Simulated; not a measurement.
Crystal: MnSe.

```xyz
2
Lattice="0.0000 2.9100 2.9100 2.9100 0.0000 2.9100 2.9100 2.9100 0.0000" Properties=species:S:1:pos:R:3 pbc="T T T"
Se    4.3650    4.3650    4.3650
Mn    0.0000    0.0000    0.0000
```

Base run:

| Quantity | Value |
| --- | --- |
| Program | unnamed code |
| Functional | LDA |
| Potentials or basis | built-in PAW |
| Cutoff | 420 eV (not typed: the program's choice for these potentials) |
| k mesh | 8 × 8 × 8 |
| Occupations | fermi-dirac, width 0.05 eV |
| Spin | collinear spin, ferromagnetic start |
| Starting moments | [0.0, 4.0] μB |
| Hubbard terms | Mn d U = 4 eV |

Its results: band gap on the k mesh 0.69 eV, direct; pressure 1.5 GPa; net moment 5.00 μB per cell; site moments Se +0.05; Mn +4.39 μB.

Question: After a change of settings the same cell gave: band gap on the k mesh 0.92 eV, direct; pressure 4.0 GPa; net moment 5.00 μB per cell; site moments Se -0.01; Mn +4.49 μB. Which change was it?
A. hubbard terms from Mn d U = 4 eV to Mn d U = 2 eV
B. hubbard terms from Mn d U = 4 eV to none; hubbard projectors from ortho-atomic (the default) to none
C. functional from LDA to PBEsol; hubbard terms from Mn d U = 4 eV to none; hubbard projectors from ortho-atomic (the default) to none
D. hubbard terms from Mn d U = 4 eV to Mn d U = 8 eV

Answer: D.

Caveats: the magnetic or orbital state may not be the lowest; a cell with one magnetic atom can't hold antiferromagnetic order, which such compounds often take; the PAW data sets come from PBE, with cores solved anew for the run's functional, which leaves a small shift of forces and pressure; the density of states is complete only up to the lowest level of the last band computed.

Timing: 8 timed runs behind this (inputs of 2 atoms) needed 8 to 12 s of wall time each (median 8.5 s), on 2 threads of Arm Neoverse V2. Among them: PBEsol band structure, 12 s. Launch command: `dft run input.yaml --threads 2 --pin off --max-ram 5632MiB --backend cpu --events-out ev --progress --plain --runs-dir out`. The hosts were shared, so the times are rough. The program was a development build.
